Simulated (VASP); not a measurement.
# Li3ClO under changes of volume

One of the cells (11.309 Å³/atom); the others are scaled copies at fixed shape and fractional positions:

```
Cl O Li
1.0
     3.83822    0.00000    0.00000
     0.00000    3.83822    0.00000
     0.00000    0.00000    3.83822
Cl O Li
1 1 3
Direct
  0.00000 0.00000 0.00000
  0.50000 0.50000 0.50000
  0.50000 0.50000 0.00000
  0.50000 0.00000 0.50000
  0.00000 0.50000 0.50000
```

The cell comes from a database or a generator and needn't be the stable form of this composition.

| Item | Value |
| --- | --- |
| Program | VASP 6.6.1 |
| Functional | r2SCAN |
| Potentials or basis | VASP PAW PBE potentials, release 64 (Cl, O, Li_sv) |
| Cutoff | 520 eV |
| k mesh | 6 × 6 × 6 |
| Occupations | gaussian, width 0.02 eV |
| Spin | no spin polarisation |

| volume (Å³/atom) | energy over the lowest point (meV/atom) | gap on the mesh (eV) |
| --- | --- | --- |
| 10.856 | 5.61 | 5.61 |
| 11.083 | 1.69 | 5.58 |
| 11.309 | 0.00 | 5.55 |
| 11.535 | ? | ? |
| 11.761 | 1.67 | 5.50 |

What does the run at 11.535 Å³/atom give?

Energy over the lowest point 0.11 meV/atom; gap on the mesh 5.52 eV.

Worked out: A Birch-Murnaghan fit of order 2 (a polynomial in V^(-2/3)) to the other rows has its minimum at 11.42 Å³/atom with B0 = V·E''(V) = 62 GPa. It gives -0.01 meV/atom at 11.535 Å³/atom, against the run's 0.11. A straight line through the other rows of the gap, of slope -1.37 eV per unit of ln V (its deformation potential), gives 5.53 eV, against the run's 5.52.

Energies are extrapolated to zero smearing.

Caveats: the cutoff is under 1.25 times the usual one of these potentials, so pressure, stress and relaxed cells hold a basis-set (Pulay) error; the PAW data sets were made with another functional, which shifts forces and pressure a little.

A mesh can miss the band edges.

Time and hardware: 5 timed runs behind this (r2SCAN equation of state; inputs of 5 atoms) took 72 s to 2.2 min of wall time each (median 1.9 min), on 2 MPI ranks of Intel Xeon Platinum 8375C (Ice Lake). Launch command: `mpirun -np 2 vasp_std > vasp.out`. The hosts were shared, so the times are rough.
